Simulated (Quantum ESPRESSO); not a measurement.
NbRu under changes of volume

One of the cells (15.210 Å³/atom); the others are scaled copies at fixed shape and fractional positions:

```xyz
2
Lattice="3.0000 0.0000 0.0000 0.0000 3.0000 0.0000 0.0000 0.0000 3.3800" Properties=species:S:1:pos:R:3 pbc="T T T"
Ru    1.5000    1.5000    1.6900
Nb    0.0000    0.0000    0.0000
```

| Quantity | Value |
| --- | --- |
| Program | Quantum ESPRESSO 7.5 |
| Functional | LDA |
| Potentials or basis | GBRV 1.5 LDA |
| Cutoff | 612 eV |
| Density cutoff | 4898 eV |
| k mesh | 9 × 9 × 8 |
| Occupations | fermi-dirac, width 0.05 eV |
| Spin | no spin polarisation |

```csv
volume (Å³/atom),energy over the lowest point (meV/atom),pressure (GPa)
14.297,46.88,17.9
14.602,19.30,11.0
14.906,4.11,4.8
15.210,0.00,-0.7
15.514,5.84,-5.7
15.818,?,?
16.123,43.78,-14.3
```

**Question.** What does the run at 15.818 Å³/atom give?

**Answer.** Energy over the lowest point 20.75 meV/atom; pressure -10.3 GPa.

Worked out: A Birch-Murnaghan fit of order 3 (a polynomial in V^(-2/3)) to the other rows has its minimum at 15.18 Å³/atom with B0 = V·E''(V) = 265 GPa and B' = 4.1 at fixed shape and positions, which overstates the stiffness. It gives 20.71 meV/atom at 15.818 Å³/atom, against the run's 20.75, and -dE/dV = -10.0 GPa, against -10.3.

Energies are extrapolated to zero smearing.

Time and hardware: 7 timed runs behind this (LDA single point; inputs of 2 atoms) needed 5.9 to 7 s of wall time each (median 6.4 s), on 2 MPI ranks of AMD EPYC 9R45 (Zen 5). Launch command: `OMP_NUM_THREADS=1 mpirun -n 2 pw.x -nk 2 -in pw.in > pw.out`. The hosts were shared with other jobs, which can slow a run.
